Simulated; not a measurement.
MgRh under pressure

All numbers below come from an electronic-structure code, DFT PBEsol, scalar-relativistic, plane waves, PAW. Plane waves to 420 eV; Γ-centred k mesh 14×14×14; Fermi-Dirac smearing of 0.15 eV. No spin polarisation. Phonons by linear response, acoustic sum rule imposed.

Relaxed structure:
```cif
data_structure
_symmetry_space_group_name_H-M 'P 1'
_symmetry_Int_Tables_number 1
_cell_length_a 3.0854
_cell_length_b 3.0854
_cell_length_c 3.0854
_cell_angle_alpha 90.000
_cell_angle_beta 90.000
_cell_angle_gamma 90.000
_cell_volume 29.37
loop_
_atom_site_label
_atom_site_type_symbol
_atom_site_fract_x
_atom_site_fract_y
_atom_site_fract_z
_atom_site_occupancy
Mg1 Mg 0.00000 0.00000 0.00000 1
Rh1 Rh 0.50000 0.50000 0.50000 1
```

In a metal, frequencies and elastic constants depend on the k mesh and the smearing, soft modes and shear constants most.

The cell is relaxed again at 8 and 25 GPa. How do volume, gap and optical modes at Γ (cm⁻¹, counted from the lowest optical one; a degenerate one stands once) change?

Results:

```
          0 GPa  8 GPa  25 GPa
    V/V0  1.000  0.946   0.866
gap (eV)   0.00   0.00    0.00
  mode 1    286    313     358
```

Time and hardware: 3 timed runs behind this (PBEsol phonon) took 23 to 40 s of wall time each, on one thread of Arm Neoverse V1 or Arm Neoverse V2. Launch command: `dft run input.yaml --threads 1 --pin off --max-ram 3072MiB --backend cpu --events-out ev --progress --plain --runs-dir out`. The hosts were shared with other jobs. The program was a development build.
